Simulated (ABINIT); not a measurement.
The system is VRu.

```
Ru V
1.0
     2.99000    0.00000    0.00000
     0.00000    2.99000    0.00000
     0.00000    0.00000    2.99000
Ru V
1 1
Direct
  0.00000 0.00000 0.00000
  0.50000 0.50000 0.50000
```

- Program: ABINIT 10.8.3 (patched build)
- Task: relaxation of cell and atoms
- Functional: PBEsol
- Potentials or basis: PseudoDojo NC SR PBEsol v0.4.1 standard
- Cutoff: 1143 eV
- k mesh: 7 × 7 × 7
- Occupations: fermi-dirac, width 0.05 eV
- Spin: collinear spin, ferromagnetic start
- Starting moments: [1.0, 2.0] μB

At the start: pressure -5.0 GPa; volume 13.37 Å³/atom.

Q: How do energy, volume and symmetry change on relaxing?

A: Over 4 steps the energy falls by 4.0 meV/atom and the volume is 13.12 Å³/atom (-1.9 %); space group Pm-3m (No. 221, to 0.05 Å); moment 0.00 μB per cell.

The path:
```csv
step,energy change (eV),largest force (eV/Å),pressure (GPa),volume (Å³)
1,0.0000,0.0000,-5.00,26.73
2,-0.0076,0.0000,-0.97,26.32
3,-0.0079,0.0000,0.02,26.23
4,-0.0079,0.0000,0.00,26.23
```

Final structure:
```
Ru V
1.0
     2.97126    0.00000    0.00000
     0.00000    2.97126    0.00000
     0.00000    0.00000    2.97126
Ru V
1 1
Cartesian
  0.0000 0.0000 0.0000
  1.4856 1.4856 1.4856
```

Caveat: small starting moments can end in a higher magnetic state in this program.

The PBEsol cell relaxation behind this (2 atoms in its input) needed 2.8 min of wall time on 4 MPI ranks of Arm Neoverse N1. Launch command: `mpirun --bind-to none -np 4 abinit run.abi > log 2>&1`. The host was shared, so the time is rough.
